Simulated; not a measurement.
# SrTiO3: a trial structure relaxed

The task: take a trial cell of SrTiO3 to zero force and stress.

Computed with an electronic-structure code (DFT PBE, scalar-relativistic, plane waves, PAW, unless a step's input says otherwise).

**Measured values to compare with.**

From “Glass-like thermal conductivity in SrTiO3 thermoelectrics induced by A-site vacancies”, 2014, arxiv:1411.0410, for a ceramic of SrTiO3 at 300 K: lattice constant a 3.9052 ± 0.0001 Å.

How close the calculation comes is told below.

## (1) The starting structure

The structure is tetragonal, space group P4/mmm (No. 123). The conventional cell has a = 3.906 Å, b = 3.906 Å, c = 4.390 Å, α = 90.00°, β = 90.00°, γ = 90.00°. Sr (site symmetry 4/mmm) has 12 O at 2.76 to 2.94 Å in its first shell of neighbours. Ti (site symmetry 4/mmm) is surrounded by 6 O at 1.95 to 2.20 Å. O (site symmetry 4/mmm) is surrounded by 2 Ti at 2.20 Å and 4 Sr at 2.76 Å. O (site symmetry mmm) is surrounded by 2 Ti at 1.95 Å.

Coordinates:

```
CELL_PARAMETERS angstrom
3.90620 0.00000 0.00000
0.00000 3.90620 0.00000
0.00000 0.00000 4.39002
ATOMIC_POSITIONS crystal
Sr 0.50000 0.50000 0.50000
Ti 0.00000 0.00000 0.00000
O 0.00000 0.00000 0.50000
O 0.00000 0.50000 0.00000
O 0.50000 0.00000 0.00000
```

The cell is invented: species swapped into a database cell of KCrF3 (P4/mmm, No. 123), with Sr on the K sites, Ti on the Cr sites and O on the F sites. Lengths come from tabulated atomic sizes and are only a guess.

## (2) The guess as it stands, on a coarse mesh

The input, input.yaml:

```yaml
crystal:
  lattice:
    - [3.90620136, 0.0, 0.0]
    - [0.0, 3.90620136, 0.0]
    - [0.0, 0.0, 4.39001643]
  atoms:
    - { symbol: Sr, position: [0.5, 0.5, 0.5] }
    - { symbol: Ti, position: [0.0, 0.0, 0.0], spin: 1.0 }
    - { symbol: O, position: [0.0, 0.0, 0.5] }
    - { symbol: O, position: [0.0, 0.5, 0.0] }
    - { symbol: O, position: [0.5, 0.0, 0.0] }
basis:
  ecutwfc: 420
kpoints:
  mp_grid: { grid: [4, 4, 4] }
hamiltonian:
  xc: pbe
scf:
  occupations: { method: gaussian, width: 0.1 }
  lower_state_search: "off"
output:
  forces: true
  stress: true
  eigenvalues: true
  populations: true
magnetization:
  spin_polarized: true
```

Launch:

```
> dft run input.yaml --threads 1 --pin off --max-ram 2560MiB --backend cpu --events-out ev --progress --plain --runs-dir out
```

What it wrote, cut to the lines that bear on the results:

```text
Warning: RAYON_NUM_THREADS=1 ignored (pool sized by the plan → 1); use --threads N
[...]
Pseudopotentials: kind: paw
Pseudopotential: Sr, paw, valence charge 10, recommended cutoff 420 eV (normal), Sr.paw
Pseudopotential: Ti, paw, valence charge 12, recommended cutoff 420 eV (normal), Ti.paw
Pseudopotential: O, paw, valence charge 6, recommended cutoff 420 eV (normal), O.paw
Functional definition: PBE
[...]
Crystal: 5 atoms, lattice volume = 66.985 Å³
Basis set: ecut = 420 eV, 1311 PW (Γ), exchange–correlation on 54×54×60 points (8 copies of the dense FFT grid, shifted against one another)
Bands: 26, of which v1, the nominal top of the filled ones, is band 20 counted from 1 (19 counted from 0)
Symmetry: 16 space group operations
Space group: P4/mmm (ITA 123), of the structure as read, at distance tolerance 4.1e-5 Å
Magnetic group: BNS 123.339 (UNI 999), of the structure as read, at distance tolerance 4.1e-5 Å
k-points: 18 of 64
[...]
Starting moments: Σ|m| = 1 μB on 1 of 5 sites
[...]
SCF iter   1: F=—  HF=-7754.090627 eV  |F-HF|=—  |Δ(HF+E_count)|=         —  Δρ=4.52e-2 (↑4.52e-2 ↓3.34e-2)  dr2=1.61e0  dr2_m=5.72e-1  M=0.000 μB ∫|m|=0.245 μB  β_m=0.30  ethr=3.10e-3  ⟨swp⟩=7.0  Hψ=4781  notcnv=0
[...]
spin=Collinear: Resta preconditioning applied to the charge; magnetization (m = ρ↑ − ρ↓) channel mixes plain (no charge-response kernel on spin).
[...]
spin-set hold released at iteration 7 (site moments contracting): the magnetisation degrees of freedom join the quasi-Newton model from the next iteration; the mixer history was flushed
[...]
WARN: the starting moments were not kept: the SCF closed with an absolute magnetisation of 7.3e-6 μB, where they sum to 1 μB in size (1 site). That is at most 0.1 of that sum. Measured as dr2_m measures the in/out step, that magnetisation stands 1.4e-11 eV from none, at or under the [...]
SCF converged after 15 iterations
Magnetization: 0.0000 μB (20.0000 up, 20.0000 down)
Absolute magnetization: 0.0000 μB (∫|ρ↑−ρ↓|, with the PAW one-centre terms)
Spin contamination: 0.0000 ħ² per cell (⟨S²⟩ above its minimum at these occupations)
Per-site moments (μB) at R_I (Å): [(-2.7550996991735055e-8, 1.1393668565136472), (-1.3931303919601375e-6, 0.8056540305), (2.46527550119425e-7, 0.9054408886875001), (1.6210126936520284e-6, 0.8056540305), (1.6210126936105697e-6, 0.8056540305)]
Free energy (F): -7753.982383 eV
[...]
E sigma→0 (E₀):  -7753.982383 eV
Fermi energy:    9.317373 eV
[...]
--- Forces (eV/Å), atoms counted from 1 ---
  atom   1  Sr     0.00000000    -0.00000000     0.00000000
  atom   2  Ti    -0.00000000     0.00000000     0.00000000
  atom   3  O     -0.00000000    -0.00000000     0.00000000
  atom   4  O      0.00000000     0.00000000     0.00000000
  atom   5  O      0.00000000     0.00000000     0.00000000
[...]
--- Stress (GPa, compression-positive) ---
       -5.825188       0.000000       0.000000
        0.000000      -5.825188       0.000000
        0.000000       0.000000     -19.124316
  P = ⅓ Tr σ = -10.2582 GPa (-102.582 kbar)
--- Band table (eV; the first three rows and the last of 36) ---
[... band rows left out ...]
[...]
--- Löwdin populations: 5 sites ---
  site symbol       q [e]    m [muB]
     0     Sr      8.2829    -0.0000
     1     Ti     10.7598    -0.0000
     2      O      7.0019     0.0000
     3      O      6.8202     0.0000
     4      O      6.8202     0.0000
  spilling = 0.007873 (of n_electrons = 40.000000)
```

Wall time 7.6 s (1 thread of Arm Neoverse V1, shared host); peak memory 0.34 GiB.

By site:

```
atom  Löwdin electrons
 Sr1              8.28
 Ti2             10.76
  O3              7.00
  O4              6.82
  O5              6.82
```

The Löwdin counts miss 0.32 of the 40 electrons, which the atomic orbitals do not span, so they are no charges.

Read-out: pressure -10.3 GPa, largest force 0.00 eV/Å, gap on this mesh 1.47 eV. A cheap, loose relaxation comes first.

## (3) A loose first relaxation

input.yaml: that of step 2 with these lines changed.

```diff
@@ -27 +27,6 @@
   spin_polarized: true
+relax:
+  adjacent_minimum: "off"
+  f_tol: 0.04
+  max_steps: 70
+  cell: { stress_tol: 0.4 }
```

Launch:

```
> dft run input.yaml --threads 1 --pin off --max-ram 2560MiB --backend cpu --events-out ev --progress --plain --runs-dir out
```

What it wrote:

```text
Warning: RAYON_NUM_THREADS=1 ignored (pool sized by the plan → 1); use --threads N
Engine: dft, aarch64-unknown-linux-gnu
[... 5 set-up lines as earlier in the session ...]
  parameter kappa = 0.804
  parameter beta = 0.06672455060314922
  exchange = pbe_x(kappa = kappa, mu = beta*pi^2/3)
  correlation = pbe_c(beta = beta)
Crystal: 5 atoms, lattice volume = 66.985 Å³
Basis set: ecut = 420 eV, 1311 PW (Γ), exchange–correlation on 54×54×60 points (8 copies of the dense FFT grid, shifted against one another)
Bands: 26, of which v1, the nominal top of the filled ones, is band 20 counted from 1 (19 counted from 0)
[... 2 set-up lines as earlier in the session ...]
Magnetic group: BNS 123.339 (UNI 999), of the structure as read, at distance tolerance 4.1e-5 Å
k-points: 18 of 64
Non-local potential: Sr, projectors of the file, l = 0: 3, l = 1: 2, l = 2: 2
Non-local potential: Ti, projectors of the file, l = 0: 3, l = 1: 2, l = 2: 3, l = 3: 1
Non-local potential: O, projectors of the file, l = 0: 2, l = 1: 2, l = 2: 1
PAW form: soft (Blöchl's): semilocal exchange-correlation on the pseudo side does not see the compensation charge
PAW one-centre angular grid: Sr, 110 points (default); XC on 64 Gauss nodes
PAW one-centre angular grid: Ti, 590 points (default); XC on 64 Gauss nodes
PAW one-centre angular grid: O, 110 points (default); XC on 64 Gauss nodes
Initial density: superposition of atomic densities (chi_scale 0.1, normalization cell, long waves kept (reshape's long-wave potential 0.01 eV rms))
Starting moments: Σ|m| = 1 μB on 1 of 5 sites
Initial wavefunctions: pseudopotential atomic-orbital guess
Functional: x = pbe(κ = 0.804, μ = 0.2195149727645171), c = pbe(β = 0.06672455060314922)
SCF iter   1: F=—  HF=-7754.090627 eV  |F-HF|=—  |Δ(HF+E_count)|=         —  Δρ=4.52e-2 (↑4.52e-2 ↓3.34e-2)  dr2=1.61e0  dr2_m=5.72e-1  M=0.000 μB ∫|m|=0.245 μB  β_m=0.30  ethr=3.10e-3  ⟨swp⟩=7.0  Hψ=4781  notcnv=0
preconditioner: auto → Resta (q_TF=auto, 2.504 Å⁻¹)  ε∞=5.0  [insulator: Δε(μ)=1.343 eV  Ē_g=12.478 eV  σ=0.100 eV  W_gap=1.00  n_scr=18 (ndim 8)  ℏωp=24.9 eV  f_vac=0.000  D(μ)=0.00/eV (n_scr^D=0)  ε∞_Penn≈5.0]
spin=Collinear: Resta preconditioning applied to the charge; magnetization (m = ρ↑ − ρ↓) channel mixes plain (no charge-response kernel on spin).
SCF iter   2: F=—  HF=-7753.997431 eV  |F-HF|=—  |Δ(HF+E_count)|=   9.32e-2  Δρ=3.06e-2 (↑3.06e-2 ↓2.58e-2)  dr2=7.97e-1  dr2_m=2.98e-1  M=0.000 μB ∫|m|=0.208 μB  β_m=0.30  ethr=3.10e-3  ⟨swp⟩=2.1  Hψ=1380  notcnv=0  defer=66
SCF iter   3: F=—  HF=-7753.918082 eV  |F-HF|=—  |Δ(HF+E_count)|=   7.93e-2  Δρ=1.89e-2 (↑1.45e-2 ↓1.89e-2)  dr2=7.76e-2  dr2_m=1.55e-1  M=0.000 μB ∫|m|=0.180 μB  β_m=0.30  ethr=1.99e-3  ⟨swp⟩=2.8  Hψ=1760  notcnv=0  defer=65
SCF iter   4: F=—  HF=-7753.945981 eV  |F-HF|=—  |Δ(HF+E_count)|=   2.79e-2  Δρ=1.29e-2 (↑1.16e-2 ↓1.29e-2)  dr2=2.03e-2  dr2_m=8.50e-2  M=0.000 μB ∫|m|=0.141 μB  β_m=0.30  ethr=1.94e-4  ⟨swp⟩=2.1  Hψ=1580  notcnv=0  defer=65
SCF iter   5: F=—  HF=-7753.965252 eV  |F-HF|=—  |Δ(HF+E_count)|=   1.93e-2  Δρ=8.96e-3 (↑8.72e-3 ↓8.96e-3)  dr2=3.10e-3  dr2_m=4.68e-2  M=0.000 μB ∫|m|=0.114 μB  β_m=0.30  ethr=5.08e-5  ⟨swp⟩=2.0  Hψ=1606  notcnv=0  defer=65
SCF iter   6: F=—  HF=-7753.973241 eV  |F-HF|=—  |Δ(HF+E_count)|=   7.99e-3  Δρ=6.83e-3 (↑6.83e-3 ↓6.32e-3)  dr2=1.04e-3  dr2_m=2.62e-2  M=0.000 μB ∫|m|=0.091 μB  β_m=0.30  ethr=7.75e-6  ⟨swp⟩=1.8  Hψ=1129  notcnv=0  defer=65
SCF iter   7: F=—  HF=-7753.977754 eV  |F-HF|=—  |Δ(HF+E_count)|=   4.51e-3  Δρ=4.91e-3 (↑4.91e-3 ↓4.86e-3)  dr2=8.08e-5  dr2_m=1.46e-2  M=0.000 μB ∫|m|=0.073 μB  β_m=0.30  ethr=2.61e-6  ⟨swp⟩=2.0  Hψ=1482  notcnv=0  defer=64
Mixer restart at iter 7: flushing history
spin-set hold released at iteration 7 (site moments contracting): the magnetisation degrees of freedom join the quasi-Newton model from the next iteration; the mixer history was flushed
SCF iter   8: F=—  HF=-7753.980028 eV  |F-HF|=—  |Δ(HF+E_count)|=   2.27e-3  Δρ=3.70e-3 (↑3.70e-3 ↓3.65e-3)  dr2=5.11e-5  dr2_m=8.28e-3  M=0.000 μB ∫|m|=0.059 μB  β_m=0.65  ethr=2.02e-7  ⟨swp⟩=2.2  Hψ=1587  notcnv=0  defer=62
SCF iter   9: F=—  HF=-7753.983185 eV  |F-HF|=—  |Δ(HF+E_count)|=   3.16e-3  Δρ=4.42e-4 (↑3.04e-4 ↓4.42e-4)  dr2=2.73e-5  dr2_m=8.27e-5  M=0.000 μB ∫|m|=0.010 μB  β_m=0.82  ethr=1.28e-7  ⟨swp⟩=3.0  Hψ=1740  notcnv=0  defer=62
SCF iter  10: F=—  HF=-7753.982403 eV  |F-HF|=—  |Δ(HF+E_count)|=   7.82e-4  Δρ=3.37e-4 (↑3.37e-4 ↓1.60e-4)  dr2=1.43e-4  dr2_m=8.95e-6  M=0.000 μB ∫|m|=0.004 μB  β_m=0.82  ethr=6.83e-8  ⟨swp⟩=2.5  Hψ=1638  notcnv=0  defer=64
SCF iter  11: F=—  HF=-7753.982386 eV  |F-HF|=—  |Δ(HF+E_count)|=   1.70e-5  Δρ=1.44e-4 (↑5.50e-5 ↓1.44e-4)  dr2=2.36e-5  dr2_m=2.17e-6  M=0.000 μB ∫|m|=0.002 μB  β_m=0.76  ethr=6.83e-8  ⟨swp⟩=2.2  Hψ=1607  notcnv=0  defer=62
SCF iter  12: F=—  HF=-7753.982384 eV  |F-HF|=—  |Δ(HF+E_count)|=   1.69e-6  Δρ=4.64e-5 (↑4.42e-5 ↓4.64e-5)  dr2=4.12e-6  dr2_m=2.05e-7  M=0.000 μB ∫|m|=0.001 μB  β_m=0.57  ethr=5.91e-8  ⟨swp⟩=1.9  Hψ=1086  notcnv=0  defer=62
iter 13 did not close the SCF: its close was put off for a magnetic moment that had not settled (scf_convergence_deferred on its scf_iter line)
SCF iter  13: F=-7753.982383 eV  HF=-7753.982383 eV  |F-HF|=3.62e-8  |Δ(HF+E_count)|=   6.74e-7  Δρ=7.69e-6 (↑7.40e-6 ↓7.69e-6)  dr2=8.39e-8  dr2_m=1.69e-8  M=0.000 μB ∫|m|=0.000 μB  β_m=0.78  ethr=2.50e-10  ⟨swp⟩=10.2  Hψ=4631  notcnv=0
iter 14 did not close the SCF: its close was put off for a magnetic moment that had not settled (scf_convergence_deferred on its scf_iter line)
SCF iter  14: F=-7753.982383 eV  HF=-7753.982383 eV  |F-HF|=1.19e-9  |Δ(HF+E_count)|=   2.25e-8  Δρ=1.63e-6 (↑1.63e-6 ↓1.13e-6)  dr2=3.83e-9  dr2_m=4.95e-10  M=0.000 μB ∫|m|=0.000 μB  β_m=0.80  ethr=2.10e-10  ⟨swp⟩=2.2  Hψ=3079  notcnv=0
SCF iter  15: F=-7753.982383 eV  HF=-7753.982383 eV  |F-HF|=2.07e-10  |Δ(HF+E_count)|=   2.02e-9  Δρ=4.65e-7 (↑4.65e-7 ↓4.34e-7)  dr2=5.24e-10  dr2_m=3.79e-11  M=0.000 μB ∫|m|=0.000 μB  ethr=9.56e-12  ⟨swp⟩=1.1  Hψ=2559  notcnv=0
WARN: the starting moments were not kept: the SCF closed with an absolute magnetisation of 7.3e-6 μB, where they sum to 1 μB in size (1 site). That is at most 0.1 of that sum. Measured as dr2_m measures the in/out step, that magnetisation stands 1.4e-11 eV from none, at or under the dr2_threshold of 1.0e-7 eV: it is no larger than a step whose dr2_m would equal this threshold. The system may hold no moment; this SCF shows only that its start led to no more than that. To try another start: raise the starting moments (crystal.atoms[].spin, magnetization.per_species, magnetization.initial_magnetization, or on a non-collinear deck that types none of these the spinor_matrix: blocks that start its atoms; where the total moment is fixed, keep their sum and leave initial_magnetization as it is; typed ones take the place of any that the run laid by itself, positive ones on a crystal's lanthanoids without a Hubbard term where scf.initial_density.shell_occupations: [] is typed) or, if the notice of its spin-set hold's release reads "site moments contracting" or "site moments show no strong build", lengthen the hold (scf.mixing.spin_hold: { on: { confirm: 4 } }). Each may lead to a state that holds a moment. A second SCF, from the converged charge density, with the starting moments and any scf.initial_density.shell_occupations laid on it anew, would have followed, and was not run: the deck does not ask for one (magnetization.retry_lost_moments is false, the default). To let it run, set magnetization.retry_lost_moments: true and run the deck again, where that key's refused combinations let it; where memory then withholds it, that run's warning says so.
SCF 1 converged in 15 iterations: F = -7753.982383 eV  dr2 = 5.24e-10
relax step   1: F+E_penalty+E_count = -7753.98238336 eV  Δ(F+E_penalty+E_count) = +0.000e0 eV  max|allowed force component| = 1.227e-29 eV/Å  Δτ_max = 0.0000 Å  P = -10.258 GPa  Ω = 66.985 Å³  (15 SCF iters, dr2 threshold 1.00e-7 eV, accepted)
[... from here on, the SCF cycles and remarks between the steps are left out ...]
relax step   2: F+E_penalty+E_count = -7754.32635905 eV  Δ(F+E_penalty+E_count) = -3.440e-1 eV  max|allowed force component| = 4.907e-29 eV/Å  Δτ_max = 0.0000 Å  P = -2.530 GPa  Ω = 62.624 Å³  energy of the carried Pulay correction = +1.422e-2 eV  (8 SCF iters, dr2 threshold 5.00e-7 eV, accepted)
relax step   3: F+E_penalty+E_count = -7754.46938323 eV  Δ(F+E_penalty+E_count) = -1.430e-1 eV  max|allowed force component| = 4.907e-29 eV/Å  Δτ_max = 0.0000 Å  P = +2.159 GPa  Ω = 60.395 Å³  energy of the carried Pulay correction = +2.173e-2 eV  (8 SCF iters, dr2 threshold 5.00e-7 eV, accepted)
relax step   4: F+E_penalty+E_count = -7754.47746171 eV  Δ(F+E_penalty+E_count) = -8.078e-3 eV  max|allowed force component| = 4.591e-29 eV/Å  Δτ_max = 0.0000 Å  P = +0.486 GPa  Ω = 60.932 Å³  energy of the carried Pulay correction = +1.979e-2 eV  (7 SCF iters, dr2 threshold 5.00e-7 eV, accepted)
relax step   5: F+E_penalty+E_count = -7754.47713311 eV  Δ(F+E_penalty+E_count) = +3.286e-4 eV  max|allowed force component| = 5.561e-30 eV/Å  Δτ_max = 0.0000 Å  P = +0.008 GPa  Ω = 61.099 Å³  energy of the carried Pulay correction = +1.920e-2 eV  (6 SCF iters, dr2 threshold 5.00e-7 eV, accepted)
relax step   6: F+E_penalty+E_count = -7754.47018583 eV  Δ(F+E_penalty+E_count) = +6.947e-3 eV  max|allowed force component| = 3.944e-30 eV/Å  Δτ_max = 0.0000 Å  P = -0.240 GPa  Ω = 61.099 Å³  stress off target by 4.39e-1 GPa  SCF on the basis re-selected at this cell (its energy is not comparable with the rows above)  (6 SCF iters)
relax step   7: F+E_penalty+E_count = -7754.47058513 eV  Δ(F+E_penalty+E_count) = -3.993e-4 eV  max|allowed force component| = 2.682e-30 eV/Å  Δτ_max = 0.0000 Å  P = -0.002 GPa  Ω = 61.015 Å³  energy of the carried Pulay correction = +2.849e-4 eV  (6 SCF iters, dr2 threshold 4.81e-7 eV, accepted)
relax step   8: F+E_penalty+E_count = -7754.47019011 eV  Δ(F+E_penalty+E_count) = +3.950e-4 eV  max|allowed force component| = 7.179e-30 eV/Å  Δτ_max = 0.0000 Å  P = -0.009 GPa  Ω = 61.015 Å³  stress off target by 1.66e-2 GPa  SCF on the basis re-selected at this cell (its energy is not comparable with the rows above)  (4 SCF iters)
basis re-selected at this cell: Δ(F+E_penalty+E_count) = +3.950e-4 eV, ΔP = -0.007 GPa vs the last step (what re-selecting the basis moved, of the pressure what is left beyond the Pulay correction that the steps carried, after the strain that the cell walked since its last selection, with what the two solves' SCF thresholds leave and, on support functions, any second-order correction that the steps lacked; it is no measure of the basis error at this ecutwfc). This SCF's stress stands 1.66e-2 GPa from its target on what of the cell is left free (relax.cell.stress_tol is 4.00e-1 GPa) and its largest allowed force component is 7.18e-30 eV/Å (relax.f_tol is 4.00e-2 eV/Å): within both
SCF converged after 4 iterations
Magnetization: 0.0000 μB (20.0000 up, 20.0000 down)
Absolute magnetization: 0.0000 μB (∫|ρ↑−ρ↓|, with the PAW one-centre terms)
Spin contamination: 0.0000 ħ² per cell (⟨S²⟩ above its minimum at these occupations)
Per-site moments (μB) at R_I (Å): [(1.9864525992956495e-8, 1.1482807442820733), (9.606660896448509e-8, 0.8119571009877901), (-1.437463238063433e-7, 0.8119986578506437), (-1.0191488884037563e-7, 0.8119571009877901), (-1.0191488873990021e-7, 0.8119571009877901)]
Free energy (F): -7754.470190 eV
Harris-Foulkes:  -7754.470190 eV  (|F-HF|=6.64e-11)
Internal energy: -7754.470190 eV  (E = F + TS)
E sigma→0 (E₀):  -7754.470190 eV
Fermi energy:    10.570537 eV
--- Per-component energies (eV) ---
  E_band       = -218.511323
  E_kinetic    = 1045.722988
  E_local      = -2414.854705  (includes V_loc(G=0)·N_el)
  E_nonlocal   = 347.797967
  E_hartree    = 844.083351
  E_xc         = -495.936004
  E_vxc        = -571.517544  (∫ρ·V_xc dr)
  E_paw        = -4213.364913  (= ΣΔE_a)
  E_vpaw       = -313.834314  (= ΣTr[D̂ρ^β])
  E_aug_tail   = 0.007478  (compensation charges beyond the density's cutoff)
  E_ewald      = -2867.926353
  E_smearing   = -0.000000  (= −TS)
  E_closure    = -0.000000  (closes the sum)
  Σ components = -7754.470190   (vs F -7754.470190, Δ=0.00e0)
--- Forces (eV/Å), atoms counted from 1 ---
  atom   1  Sr    -0.00000000     0.00000000     0.00000000
  atom   2  Ti    -0.00000000     0.00000000     0.00000000
  atom   3  O      0.00000000     0.00000000     0.00000000
  atom   4  O     -0.00000000     0.00000000     0.00000000
  atom   5  O      0.00000000     0.00000000     0.00000000
  max |Σ_I F_I| component: 1.14e-29 eV/Å
--- Stress (GPa, compression-positive) ---
       -0.005473       0.000000       0.000000
        0.000000      -0.005473       0.000000
        0.000000       0.000000      -0.016565
  P = ⅓ Tr σ = -0.0092 GPa (-0.092 kbar)
--- Band table (eV; the first three rows and the last of 36) ---
  k-point 0 ↑: bands = ["-46.8609", "-23.1336", "-23.1044", "-23.1044", "-23.1044", "-7.6709", "-6.7082", "-6.7080", "-5.1210", "-5.1210", "-5.1210", "6.8655", "6.8657", "6.8657", "8.5276", "8.5278", "8.5278", "9.3005", "9.3005", "9.3005", "11.4815", "11.4815", "11.4816", "13.8135", "13.8139", "15.0676"]
[... 3 lines left out ...]
--- Relaxed structure (6 steps of the walk, 6 accepted, 2 SCFs on fresh bases) ---
  F+E_penalty+E_count = -7754.47019011 eV   max|allowed force component| = 7.179e-30 eV/Å   (the final SCF, on the basis selected at the relaxed cell)
  cell:  # Å, volume = 61.0154 Å³
    - [3.9367617017589818, -2.2974200682834806e-35, 0.0]
    - [-2.2974200682834806e-35, 3.9367617017589818, 0.0]
    - [0.0, 0.0, 3.9369631895788784]
  atoms:
    - { symbol: Sr, position: [0.5, 0.5, 0.5] }
    - { symbol: Ti, position: [3.5560813290723288e-34, -5.084518364791454e-36, 0.0] }
    - { symbol: O, position: [3.6571939101903407e-34, -5.8548999352144076e-36, 0.5] }
    - { symbol: O, position: [-6.636066847623277e-34, 0.5, 0.0] }
    - { symbol: O, position: [0.5, -7.904114912539449e-35, 0.0] }
--- Löwdin populations: 5 sites ---
  site symbol       q [e]    m [muB]
     0     Sr      8.2707     0.0000
     1     Ti     10.7925     0.0000
     2      O      6.8748    -0.0000
     3      O      6.8747    -0.0000
     4      O      6.8747    -0.0000
  spilling = 0.007813 (of n_electrons = 40.000000)
```

Run time: 38 s. Hardware: 1 thread of Arm Neoverse V1, shared host; peak memory 0.36 GiB.

Relaxation path:

| step | E - E(step 1) (eV/cell) | largest force component (eV/Å) | pressure (GPa) | volume (Å³) |
| --- | --- | --- | --- | --- |
| 1 | 0.0000 | 0.0000 | -10.26 | 66.98 |
| 2 | -0.3440 | 0.0000 | -2.53 | 62.62 |
| 3 | -0.4870 | 0.0000 | 2.16 | 60.39 |
| 4 | -0.4951 | 0.0000 | 0.49 | 60.93 |
| 5 | -0.4948 | 0.0000 | 0.01 | 61.10 |
| 6 | -0.4878 | 0.0000 | -0.24 | 61.10 |
| 7 | -0.4882 | 0.0000 | 0.00 | 61.02 |
| 8 | -0.4878 | 0.0000 | -0.01 | 61.02 |

Step 1 is the start. Steps 6, 8 each repeat the geometry before them on a plane-wave basis chosen anew, so the energy can jump there without any move.

|  | before | after | change |
| --- | --- | --- | --- |
| a (Å) | 3.906 | 3.937 | +0.8 % |
| b (Å) | 3.906 | 3.937 | +0.8 % |
| c (Å) | 4.390 | 3.937 | -10.3 % |
| volume (Å³/atom) | 13.40 | 12.20 | -8.9 % |
| shortest distance (Å) | 1.953 | 1.968 | +0.8 % |
| space group (0.01 Å) | P4/mmm | Pm-3m | changed |

Site by site:

```
atom  Löwdin electrons
 Sr1              8.27
 Ti2             10.79
  O3              6.87
  O4              6.87
  O5              6.87
```

The Löwdin counts miss 0.31 of the 40 electrons, which the atomic orbitals do not span, so they are no charges.

(Part 1 of 2 ends here.)
